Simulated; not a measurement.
Input for the program (plane-wave DFT, PAW):

```yaml
crystal:
  lattice:
    - [0.0, 3.890659605, 3.890659605]
    - [3.890659605, 0.0, 3.890659605]
    - [3.890659605, 3.890659605, 0.0]
  atoms:
    - { symbol: Ca, position: [0.0, 0.0, 0.0] }
    - { symbol: Au, position: [0.75, 0.75, 0.75] }
    - { symbol: Au, position: [0.369523505, 0.891429485, 0.369523505] }
    - { symbol: Au, position: [0.369523505, 0.369523505, 0.891429485] }
    - { symbol: Au, position: [0.369523505, 0.369523505, 0.369523505] }
    - { symbol: Au, position: [0.891429485, 0.369523505, 0.369523505] }
basis:
  ecutwfc: 420
kpoints:
  mp_grid: { grid: [8, 8, 8] }
hamiltonian:
  xc: pbe
scf:
  occupations: { method: gaussian, width: 0.1 }
output:
  forces: true
  stress: true
  eigenvalues: true
```

Run as
```bash
dft run input.yaml --threads 1 --pin off --max-ram 1331MiB --backend cpu --events-out ev --progress --plain --runs-dir out
```

Theory: DFT PBE, scalar-relativistic, plane waves, PAW.

Part of what the program printed, abridged (final results; tables in files aren't shown):

```
SCF 1 converged in 8 iterations: F = -67565.557488 eV  dr2 = 6.01e-9
SCF converged after 8 iterations
Free energy (F): -67565.557488 eV
Harris-Foulkes:  -67565.557488 eV  (|F-HF|=2.75e-9)
Internal energy: -67565.548360 eV  (E = F + TS)
E sigma→0 (E₀):  -67565.552924 eV
Entropy (-TS):   -0.009128 eV (-1.521 meV/atom)
Fermi energy:    16.870568 eV
--- Per-component energies (eV) ---
  E_band       = -1470.544851
  E_kinetic    = 3305.076970
  E_local      = -11332.055464  (includes V_loc(G=0)·N_el)
  E_nonlocal   = 430.041607
  E_hartree    = 4774.128759
  E_xc         = -1279.861528
  E_vxc        = -1550.653082  (∫ρ·V_xc dr)
  E_paw        = -49390.464276  (= ΣΔE_a)
  E_vpaw       = -1871.219331  (= ΣTr[D̂ρ^β])
  E_aug_tail   = 0.007140  (compensation charges beyond the density's cutoff)
  E_ewald      = -14072.421567
  E_smearing   = -0.009128  (= −TS)
--- Forces (eV/Å), atoms counted from 1 ---
  atom   1  Ca     0.00000000     0.00000000     0.00000000
  atom   2  Au     0.00000000     0.00000000     0.00000000
  atom   3  Au    -1.68739714     1.68739714    -1.68739714
  atom   4  Au    -1.68739714    -1.68739714     1.68739714
  atom   5  Au     1.68739714     1.68739714     1.68739714
  atom   6  Au     1.68739714    -1.68739714    -1.68739714
--- Stress (GPa, compression-positive) ---
        5.653161       0.000000       0.000000
        0.000000       5.653161       0.000000
        0.000000       0.000000       5.653161
  P = ⅓ Tr σ = 5.6532 GPa (56.532 kbar)
--- Band table (eV; the first three rows and the last of 29) ---
  k-point 0: bands = ["-89.0549", "-89.0341", "-89.0341", "-89.0341", "-88.2421", "-40.8084", "-40.5835", "-40.5835", "-40.5835", "-40.4958", "-40.4958", "-40.3898", "-40.3898", "-40.3898", "-40.3734", "-40.3734", "-40.3734", "-39.6901", "-39.6901", "-39.6901", "-24.3940", "-5.4214", "-5.4214", "-5.4214", "7.3379", "9.4750", "9.8678", "9.8678", "9.8678", "10.7723", "10.7723", "11.1562", "11.1562", "11.1562", "12.7164", "12.7164", "12.9350", "12.9350", "12.9350", "13.3711", "13.3711", "13.3711", "13.6457", "13.6457", "13.6457", "13.8195", "13.8195", "15.1853", "15.1853", "15.1853", "16.2307", "17.0267", "17.0267", "17.0267", "18.5357", "18.8306", "18.8306", "20.3538", "20.3538", "20.3538", "2 ...
  k-point 1: bands = ["-89.0545", "-89.0345", "-89.0341", "-89.0341", "-88.2421", "-40.8016", "-40.5829", "-40.5807", "-40.5807", "-40.4942", "-40.4942", "-40.3975", "-40.3914", "-40.3914", "-40.3763", "-40.3763", "-40.3734", "-39.6902", "-39.6901", "-39.6901", "-24.3940", "-5.4222", "-5.4213", "-5.4213", "7.4652", "9.5695", "9.9036", "9.9374", "9.9374", "10.8161", "10.8161", "11.1114", "11.1972", "11.1972", "12.6805", "12.6805", "12.8730", "12.9287", "12.9287", "13.3003", "13.3003", "13.3649", "13.5076", "13.5411", "13.5411", "13.9280", "13.9280", "14.9129", "14.9129", "15.1853", "15.4602", "16.9976", "17.1265", "17.1265", "18.7547", "18.8248", "18.8248", "20.5145", "20.5145", "20.7903", "2 ...
  k-point 2: bands = ["-89.0535", "-89.0355", "-89.0341", "-89.0341", "-88.2421", "-40.7844", "-40.5809", "-40.5738", "-40.5738", "-40.4894", "-40.4894", "-40.4175", "-40.3988", "-40.3988", "-40.3809", "-40.3809", "-40.3734", "-39.6903", "-39.6901", "-39.6901", "-24.3939", "-5.4243", "-5.4211", "-5.4211", "7.8094", "9.8228", "10.0264", "10.1108", "10.1108", "10.9505", "10.9505", "11.0118", "11.3264", "11.3264", "12.5746", "12.5746", "12.5940", "12.7834", "12.7834", "13.1815", "13.2296", "13.2296", "13.3502", "13.4594", "13.4594", "13.9774", "13.9774", "14.2635", "14.3758", "14.3758", "15.1853", "16.6961", "17.3101", "17.3101", "18.8338", "18.8338", "19.2845", "20.6703", "20.6703", "20.8817", ...
  k-point 28: bands = ["-89.0506", "-89.0384", "-89.0341", "-89.0341", "-88.2421", "-40.7283", "-40.6093", "-40.5485", "-40.5381", "-40.4901", "-40.4716", "-40.4365", "-40.4332", "-40.4089", "-40.3953", "-40.3932", "-40.3918", "-39.6903", "-39.6901", "-39.6901", "-24.3936", "-5.4250", "-5.4232", "-5.4222", "9.2430", "9.9327", "10.6002", "10.7400", "10.9319", "10.9768", "11.2239", "11.2475", "11.5646", "11.7390", "11.8517", "11.9029", "12.0197", "12.1771", "12.3955", "12.5981", "12.7879", "12.8768", "12.9225", "13.0731", "13.6054", "13.6989", "13.8240", "13.9501", "13.9919", "14.2416", "14.2823", "14.7086", "15.4201", "18.6977", "18.7219", "19.8435", "19.9028", "20.3686", "21.3431", "21.5749" ...
```

The calculation finished and met its thresholds.

Spin–orbit coupling is left out, which can shift energies with elements as heavy as these.

Timing: the PBE single point behind this (6 atoms in its input) took 34 s of wall time on one thread (processor not recorded). The program was a development build.
